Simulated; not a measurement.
## Does relaxation matter for the field gradients of CO2 with Sb replacing O?

Start: a supercell of CO2 (space group P4_2/mnm) built from a computed structure from the Materials Project (it need not be an observed phase), with all atoms left at the host's positions.

```cif
data_structure
_symmetry_space_group_name_H-M 'P 1'
_symmetry_Int_Tables_number 1
_cell_length_a 8.4544
_cell_length_b 8.4544
_cell_length_c 9.3755
_cell_angle_alpha 90.000
_cell_angle_beta 90.000
_cell_angle_gamma 90.000
_cell_volume 670.14
loop_
_atom_site_label
_atom_site_type_symbol
_atom_site_fract_x
_atom_site_fract_y
_atom_site_fract_z
_atom_site_occupancy
C1 C 0.25000 0.25000 0.25000 1
C2 C 0.25000 0.25000 0.75000 1
C3 C 0.25000 0.75000 0.25000 1
C4 C 0.25000 0.75000 0.75000 1
C5 C 0.75000 0.25000 0.25000 1
C6 C 0.75000 0.25000 0.75000 1
C7 C 0.75000 0.75000 0.25000 1
C8 C 0.75000 0.75000 0.75000 1
C9 C 0.00000 0.00000 0.00000 1
C10 C 0.00000 0.00000 0.50000 1
C11 C 0.00000 0.50000 0.00000 1
C12 C 0.00000 0.50000 0.50000 1
C13 C 0.50000 0.00000 0.00000 1
C14 C 0.50000 0.00000 0.50000 1
C15 C 0.50000 0.50000 0.00000 1
C16 C 0.50000 0.50000 0.50000 1
Sb17 Sb 0.15241 0.34759 0.25000 1
O18 O 0.15241 0.34759 0.75000 1
O19 O 0.15241 0.84759 0.25000 1
O20 O 0.15241 0.84759 0.75000 1
O21 O 0.65241 0.34759 0.25000 1
O22 O 0.65241 0.34759 0.75000 1
O23 O 0.65241 0.84759 0.25000 1
O24 O 0.65241 0.84759 0.75000 1
O25 O 0.34759 0.15241 0.25000 1
O26 O 0.34759 0.15241 0.75000 1
O27 O 0.34759 0.65241 0.25000 1
O28 O 0.34759 0.65241 0.75000 1
O29 O 0.84759 0.15241 0.25000 1
O30 O 0.84759 0.15241 0.75000 1
O31 O 0.84759 0.65241 0.25000 1
O32 O 0.84759 0.65241 0.75000 1
O33 O 0.09759 0.09759 0.00000 1
O34 O 0.09759 0.09759 0.50000 1
O35 O 0.09759 0.59759 0.00000 1
O36 O 0.09759 0.59759 0.50000 1
O37 O 0.59759 0.09759 0.00000 1
O38 O 0.59759 0.09759 0.50000 1
O39 O 0.59759 0.59759 0.00000 1
O40 O 0.59759 0.59759 0.50000 1
O41 O 0.40241 0.40241 0.00000 1
O42 O 0.40241 0.40241 0.50000 1
O43 O 0.40241 0.90241 0.00000 1
O44 O 0.40241 0.90241 0.50000 1
O45 O 0.90241 0.40241 0.00000 1
O46 O 0.90241 0.40241 0.50000 1
O47 O 0.90241 0.90241 0.00000 1
O48 O 0.90241 0.90241 0.50000 1
```

Atoms are numbered from 1 in the order listed; like atoms form one site, named after its first atom.

The numbers come from a DFT calculation (PBE, plane waves and PAW, scalar-relativistic, 420 eV cutoff, Γ-centred 2×2×2 k-points, Fermi–Dirac smearing 0.01 eV, cell charge -1).

The largest force at the start is 136 eV/Å. Relaxing the ions at fixed cell moves them by 0.760 Å at most (atom 25, O) and 0.236 Å rms.

```csv
site,atom,moved (Å),first shell before,first shell after,V_zz before (10²¹ V/m²),η before
C1,1,0.726,"1 Sb at 1.17 Å, 1 O at 1.17 Å, angle 180°","1 O at 1.20 Å, 1 Sb at 1.94 Å, angle 180°",7.16,0.11
C9,9,0.181,"2 O at 1.17 Å, angle 180°","2 O at 1.16–1.17 Å, angle 180°",-2.83,0.06
C11,11,0.159,"2 O at 1.17 Å, angle 180°","2 O at 1.17 Å, angle 170°",-3.02,0.06
Sb,17,0.048,"1 C at 1.17 Å, 1 O at 2.33 Å",1 C at 1.94 Å,-81.6,0.08
O19,19,0.172,1 C at 1.17 Å,1 C at 1.17 Å,7.07,0.13
O25,25,0.760,"1 C at 1.17 Å, 1 Sb at 2.33 Å",1 C at 1.20 Å,5.75,0.68
O27,27,0.413,1 C at 1.17 Å,1 C at 1.17 Å,7.27,0.13
O31,31,0.136,1 C at 1.17 Å,1 C at 1.17 Å,6.84,0.07
O33,33,0.300,1 C at 1.17 Å,1 C at 1.16 Å,6.90,0.04
O35,35,0.241,1 C at 1.17 Å,1 C at 1.17 Å,7.28,0.18
```

(1) How do the gradients change?

Answers

(1) 

| site | atom | V_zz after | η after | change of V_zz |
| --- | --- | --- | --- | --- |
| C1 | 1 | -3.21 | 0.32 | -10.37 |
| C9 | 9 | -2.85 | 0.05 | -0.02 |
| C11 | 11 | -2.93 | 0.05 | +0.09 |
| Sb | 17 | 39.6 | 0.13 | +121.22 |
| O19 | 19 | 7.29 | 0.12 | +0.22 |
| O25 | 25 | 4.16 | 0.71 | -1.59 |
| O27 | 27 | 7.02 | 0.12 | -0.25 |
| O31 | 31 | 7.44 | 0.09 | +0.60 |
| O33 | 33 | 6.83 | 0.02 | -0.07 |
| O35 | 35 | 7.64 | 0.23 | +0.36 |

The largest change of V_zz is on Sb, from -81.6 to 39.6. In per cent, |V_zz| changes by -3 to 0 on C, -28 to +9 on O (all sites that start above 0.5, bar those whose gradient vanishes or changes sign or whose main axis turns by over 40°). On C1 V_xx and V_yy change places (or their axes turn by over 50°), so the two values of η hide a larger change. V_zz changes sign on Sb (same axis), C1 (same axis). The table leaves out 15 of the 25 sites, with |V_zz| up to 7.52; their tensors move by 1.42 at most along any direction. The statements above cover all sites. The host's own positions weren't relaxed first, so part of the change far from the defect can be the host's relaxation.

The defect repeats with the cell of 48 atoms, so it feels its images: sites between two images don't show the values beside a lone defect, and zeros or small values of η there can come from the images' arrangement. C and O carry a gradient in the pure host already, so the values there aren't the defect's effect alone. A uniform background compensates the cell's charge. Without spin–orbit coupling (the program notes it for Sb) the gradients can shift by some per cent, and by up to a factor of two, as the program warns. With these PAW files V_zz is typically within 2 to 3 % of all-electron values, but misses above 10 % occur on Sb.
Before: The cell keeps the host's lattice, where the PBE pressure is 17 GPa (in a charged cell this depends on the convention for the mean potential). The neighbours have not yet relaxed around the defect (largest force 136 eV/Å), so the values at and beside it are those of a strained start, not of the defect in a real crystal.
After: The relaxation keeps the site symmetry mm2 of the start, so the impurity can move only along its axis; a start off the site could end lower.

Of two timed runs behind this (inputs of 48 atoms), the shorter needed 83 s of wall time and the longer 5.2 min, on one thread of Intel Xeon Platinum 8259CL (Skylake/Cascade Lake). Launch command: `dft run input.yaml --threads 1 --pin off --max-ram 3072MiB --backend cpu --events-out ev --progress --plain --runs-dir out`. The machines were shared, and the program was a development build.
